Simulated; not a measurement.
# What is wrong with this input? (SbAs)

Intended: SbAs, PBE, plane waves and PAW. The input:

```yaml
crystal:
  lattice:
    - [2.0327141219, 1.1735880455, 3.7165943]
    - [-2.0327141219, 1.1735880455, 3.7165943]
    - [0.0, -2.3471760909, 3.7165943]
  atoms:
    - { symbol: Sb, position: [0.22909841, 0.22909841, 0.22909841] }
    - { symbol: As, position: [0.77089959, 0.77089959, 0.77089959] }
basis:
  ecutwfc: 420
kpoints:
  mp_grid: { grid: [12, 12, 12] }
hamiltonian:
  xc: pbe
scf:
  occupations: { method: gaussian, width: 0.1 }
  max_iter: 3
output:
  forces: true
  stress: true
  eigenvalues: true
```

Output, shortened (HF is the Harris–Foulkes energy, dr2 the density residual in eV):

```text
Pseudopotential: Sb, paw, valence charge 15, recommended cutoff 420 eV (normal)
Pseudopotential: As, paw, valence charge 15, recommended cutoff 420 eV (normal)
Crystal: 2 atoms, lattice volume = 53.197 Å³
Basis set: ecut = 420 eV, 1027 PW (Γ), exchange–correlation on 60×60×60 points (8 copies of the dense FFT grid, shifted against one another)
Bands: 19, of which v1, the nominal top of the filled ones, is band 15 counted from 1 (14 counted from 0)
Symmetry: 6 space group operations
Space group: R3m (ITA 160), of the structure as read, at distance tolerance 3.8e-5 Å
k-points: 189 of 1728 (time reversal used)
Initial density: superposition of atomic densities, corrected by the library's trained network
SCF iter   1: HF=-11340.638547 eV  Δρ=2.00e-3  dr2=2.95e-3
SCF iter   2: HF=-11340.638235 eV  Δρ=1.08e-3  dr2=8.10e-4
SCF iter   3: HF=-11340.638212 eV  Δρ=2.16e-4  dr2=3.15e-5
Error: did not converge after 3 iterations: dr2 = 3.15e-5 (threshold 1.00e-7), under the density mixer `msr1`, which `scf.mixing.algorithm: auto` chose by the deck's other keys (type `scf.mixing.algorithm: msr1` to keep it); raise `scf.max_iter`, which need not help a stalled SCF …
```

**Question.** Why did this happen?

**Answer.** The fault is too few SCF iterations allowed. The limit came before the density residual met its threshold. The cure is a higher or no limit.

The change to the input:

```diff
 scf:
-  max_iter: 3
```

With the mended input the run converges and gives no gap, a largest force of 0.171 eV/Å.

Of two timed runs behind this (inputs of 2 atoms; 1 unconverged or failed), the shorter lasted 7.1 s of wall time and the longer 9.3 s, on 2 threads (processor not recorded). The program was a development build.
